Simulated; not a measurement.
## K$_{2}$Se, one cell by several methods

```
K Se
1.0
     0.00000    3.83800    3.83800
     3.83800    0.00000    3.83800
     3.83800    3.83800    0.00000
K Se
2 1
Direct
  0.25000 0.25000 0.25000
  0.75000 0.75000 0.75000
  0.00000 0.00000 0.00000
```

Atoms are numbered in the order listed.

Conventional cell: a = 7.676 Å, b = 7.676 Å, c = 7.676 Å, α = 90.00°, β = 90.00°, γ = 90.00°. Around K (atom 1) lie 4 Se at 3.32 Å. Around Se (atom 3) lie 8 K at 3.32 Å.

The cell is COD entry 1011376, as deposited and not checked against the literature; nothing was relaxed.

Methods: DFT, LDA, PAW with the program's default frozen-core files, scalar-relativistic; DFT, LDA, all-electron PAW with datasets made for the crystal, scalar-relativistic; DFT, LDA, all-electron LAPW, scalar-relativistic.

For PAW: a Γ-centred 6×6×6 k mesh, Fermi–Dirac smearing of 0.03 eV, cutoff 420 eV, no spin polarisation; the PAW files were made with PBE, and the program remakes their frozen cores for this functional. The crystal-made all-electron datasets (AE datasets) take a cutoff of 200 eV at this cell. LAPW targets a basis error of 1 meV/atom. The runs share mesh, smearing and spin set-up. Plane-wave (PAW) pressures include the program's estimate of the Pulay term.

Stress and pressure are positive in compression.

Levels count from the top of the valence band.

```csv
quantity,PAW,AE datasets,LAPW
pressure (GPa),-1.48,-1.49,-1.48
band gap (eV),1.896,1.896,1.896
highest filled level at Γ (eV),-0.141,-0.142,-0.142
lowest empty level at Γ (eV),1.896,1.896,1.896
highest filled level at L (eV),-0.035,-0.035,-0.035
lowest empty level at L (eV),4.271,4.270,4.270
highest filled level at X (eV),0.000,0.000,0.000
lowest empty level at X (eV),3.186,3.186,3.186
```

PAW's pressure differs from the LAPW value by about 0.01 GPa or less.

Run times: 3 timed runs behind this (inputs of 3 atoms) took 9.6 to 20 s of wall time each, on one thread of Arm Neoverse V2. Launch command: `dft run input.yaml --threads 1 --pin off --max-ram 4096MiB --backend cpu --events-out ev --progress --plain --runs-dir out`. The hosts were shared, and the program was a development build.
